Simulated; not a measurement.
The system is TiGeSb.

```
CELL_PARAMETERS angstrom
3.70220 0.00000 0.00000
0.00000 3.70220 0.00000
0.00000 0.00000 8.21370
ATOMIC_POSITIONS crystal
Sb 0.00000 0.50000 0.38444
Sb 0.50000 0.00000 0.61556
Ge 0.50000 0.50000 0.00000
Ge 0.00000 0.00000 0.00000
Ti 0.00000 0.50000 0.75125
Ti 0.50000 0.00000 0.24875
```

Base run:

```yaml
Program: an electronic-structure code
Functional: RPBE
Potentials_or_basis: built-in PAW
Cutoff: "420 eV (not typed: the program's choice for these potentials)"
k_mesh: 7 × 7 × 4
Occupations: gaussian, width 0.05 eV
Spin: no spin polarisation
```

Its results: band gap on the k mesh none (metal or under the smearing width); pressure 4.3 GPa; largest force 0.099 eV/Å.

The run is repeated on the same cell with these changes: functional from RPBE to PBE; occupations from gaussian, width 0.05 eV to gaussian, width 0.1 eV. What comes out?

Band gap on the k mesh none (metal or under the smearing width); pressure 1.9 GPa; largest force 0.103 eV/Å.

Caveats: the PAW data sets come from PBE, with cores solved anew for the run's functional, which leaves a small shift of forces and pressure (some runs).

Wall time of the runs with 6 atoms in the input: RPBE single point, 4.3 s; PBE single point, 4.5 s. They ran on 2 threads of Arm Neoverse V2. Each time covers all that its run computed. The hosts were shared, so the times are rough. The program was a development build.
